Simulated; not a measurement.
Runs of the program on TiAu. It takes space group P-6m2 (No. 187, hexagonal). Conventional cell: a = 2.986 Å, b = 2.986 Å, c = 4.554 Å, α = 90.00°, β = 90.00°, γ = 120.00°. Au (site symmetry -6m2) has 6 Ti at 2.86 Å and 6 Au at 2.99 Å as nearest neighbours. Ti (site symmetry -6m2) has 6 Au at 2.86 Å and 6 Ti at 2.99 Å as nearest neighbours. Measurements of this composition are mostly on another form, of space group No. 51.

```tsv
level	gap on the mesh (eV)	pressure (GPa)	relaxed volume (Å³/atom)
PBE+D3(BJ)	none	0.0	16.55
PBE+D4	none	0.0	16.89
PBE	none	0.0	(a)
PBE+D3(BJ)-ATM	none	0.0	16.76
```

Alike in all rows: task relaxation of cell and atoms; potentials or basis built-in PAW; no spin polarisation; cell relaxed; k mesh 10 × 10 × 6; cutoff (eV) 420; smearing fermi-dirac 0.05 eV.

Estimate the missing entries.

(a) 17.43.

Caveats: the plane-wave basis is chosen anew once the cell has moved, so the energies of steps on either side of that aren't comparable; pairwise dispersion overbinds metals, which lowers pressure and volume (some runs).

A k mesh can miss the band edges, and the runs leave out spin-orbit coupling on Au.

A gap of «none» marks a metal or a gap under the smearing width.

Timing: 4 timed runs behind this (inputs of 2 atoms) took 4.9 to 8.1 s of wall time each, on 2 threads of Intel Xeon 6975P-C (Granite Rapids). Among them: PBE cell relaxation, 4.9 s; PBE+D4 cell relaxation, 7.6 s; PBE+D3(BJ) cell relaxation, 8 s. Each time covers all that its run computed. The hosts were shared with other jobs. The program was a development build.
